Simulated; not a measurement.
# K2Se: a single-point run

The task is a single-point run on K2Se. The structure is shown as the input types it.

Method: density functional or hybrid calculation with the settings of its input, plane waves (as first typed).

5 further runs of the same task are left out: 5 that didn't finish.

### 1 Starting point

Symmetry: Fm-3m, No. 225, cubic system. The conventional cell has a = 7.681 Å, b = 7.681 Å, c = 7.681 Å, α = 90.00°, β = 90.00°, γ = 90.00°. Around K (site symmetry -43m) lie 4 Se at 3.33 Å. Se (site symmetry m-3m) is surrounded by 8 K at 3.33 Å.

Structure file:

```cif
data_structure
_symmetry_space_group_name_H-M 'Fm-3m'
_symmetry_Int_Tables_number 225
_cell_length_a 7.6810
_cell_length_b 7.6810
_cell_length_c 7.6810
_cell_angle_alpha 90.000
_cell_angle_beta 90.000
_cell_angle_gamma 90.000
_cell_volume 453.15
loop_
_atom_site_label
_atom_site_type_symbol
_atom_site_symmetry_multiplicity
_atom_site_Wyckoff_symbol
_atom_site_fract_x
_atom_site_fract_y
_atom_site_fract_z
_atom_site_occupancy
K1 K 8 c 0.25000 0.75000 0.75000 1
Se1 Se 4 a 0.00000 0.00000 0.00000 1
```

### 2 Running it

input.yaml reads:

```yaml
crystal:
  lattice:
    - [0.0, 3.840479128, 3.840479128]
    - [3.840479128, 0.0, 3.840479128]
    - [3.840479128, 3.840479128, 0.0]
  atoms:
    - { symbol: K, position: [0.25, 0.25, 0.25] }
    - { symbol: K, position: [0.75, 0.75, 0.75] }
    - { symbol: Se, position: [0.0, 0.0, 0.0] }
kpoints:
  mp_grid: { grid: [4, 4, 4] }
hamiltonian:
  xc: pbesol
scf:
  occupations: { method: fixed }
  n_extra_bands: 4
  mixing: { beta: 0.005 }
  max_iter: 57
output:
  forces: true
  stress: true
  eigenvalues: true
```

Run with:

```sh
> dft run input.yaml --threads 4 --pin off --max-ram 3686MiB --backend cpu --events-out ev --progress --plain --runs-dir out
```

Q: Will this input give a usable result? If not, why, and what should change?

This run ends as converged. Convergence says nothing about whether the input makes sense.

In the input, scf.mixing.beta is 0.005. The risk: mixing too weak. Here it converged all the same; such a setting changes the road, not the converged state.

The test: delete scf.mixing.beta (the default then holds).

Of two timed runs behind this (inputs of 3 atoms), the shorter took 0.8 s of wall time and the longer 0.88 s, on 4 threads (processor not recorded). Among them: PBEsol single point, 0.88 s. The program was a development build.
